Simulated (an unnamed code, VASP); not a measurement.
Given: the input of a run of VASP 6.6.1 on BaTe.

The input INCAR:

```
SYSTEM = BaTe
ALGO = Normal
EDIFF = 1E-7
ENCUT = 520
GGA = PE
ISIF = 2
ISMEAR = -1
LASPH = .True.
LCHARG = .False.
LREAL = .False.
LWAVE = .False.
NBANDS = 15
NELM = 60
PREC = Accurate
SIGMA = 0.05
```

File KPOINTS:

```
k-points
0
Gamma
  7 7 7
  0 0 0
```

The input POSCAR:

```
BaTe
1.0
    0.0000000000      3.3403886307      3.3403886307
    3.3403886307      0.0000000000      3.3403886307
    3.3403886307      3.3403886307      0.0000000000
Ba Te
1 1
Direct
    0.0000000000      0.0000000000      0.0000000000
    0.5000000000      0.5000000000      0.5000000000
```

Potentials or basis: VASP PAW PBE potentials, release 64 (Ba_sv, Te).

The run is started by

```sh
$ cat potpaw_PBE.64/Ba_sv/POTCAR potpaw_PBE.64/Te/POTCAR > POTCAR
$ mpirun -np 1 vasp_std > vasp.out
```

Q: Translate it to the unnamed code. Potentials there: unnamed-code PAW.

A: As run (the cutoff follows the program's own potentials):

input.yaml

```yaml
crystal:
  lattice:
    - [0.0, 3.3403886307, 3.3403886307]
    - [3.3403886307, 0.0, 3.3403886307]
    - [3.3403886307, 3.3403886307, 0.0]
  atoms:
    - { symbol: Ba, position: [0.0, 0.0, 0.0] }
    - { symbol: Te, position: [0.5, 0.5, 0.5] }
hamiltonian:
  xc: pbe
  pseudopotentials: { kind: paw }
kpoints:
  mp_grid: { grid: [7, 7, 7] }
scf:
  occupations: { method: fermi_dirac, width: 0.05 }
output:
  forces: true
  stress: true
  eigenvalues: true
```

Potentials or basis: unnamed-code PAW.

Run with:

```sh
$ dft run input.yaml --threads 2 --pin off --max-ram 5120MiB --backend cpu --events-out ev --progress --plain --runs-dir out
```

Both were run:

|  | VASP | unnamed code | unnamed code less VASP |
| --- | --- | --- | --- |
| gap on the k mesh at the Fermi level (eV) | 1.21 | 1.32 | +0.115 |
| least direct gap on the mesh (eV) | 1.58 | 1.65 | +0.069 |
| pressure (GPa) | 7.5 | 6.9 | -0.54 |

With one functional, cell and mesh, what is left measures potentials, basis and numerics. The two sets of potentials don't hold the same shells in valence.

Caveats: spin-orbit coupling is left out, which moves the levels of the heavy elements; an odd mesh through Γ misses points on the zone boundary, where band edges often lie (VASP); odd divisions of the mesh miss points on the zone boundary, where band edges often lie, so the gap on the mesh can be too wide (unnamed code).

Run times:

|  | VASP | unnamed code |
| --- | --- | --- |
| wall time | not given | 1.1 s |
| run on | 1 core | 2 threads |
| processor | Intel Xeon Platinum 8488C (Sapphire Rapids) | Arm Neoverse V1 |
| launch command | `mpirun -np 1 vasp_std > vasp.out` | `dft run input.yaml --threads 2 --pin off --max-ram 5120MiB --backend cpu --events-out ev --progress --plain --runs-dir out` |

Each run was timed once on a shared host, so it is rough. A run may also have computed things that aren't shown. The unnamed code was a development build. These times show the scale of the cost.
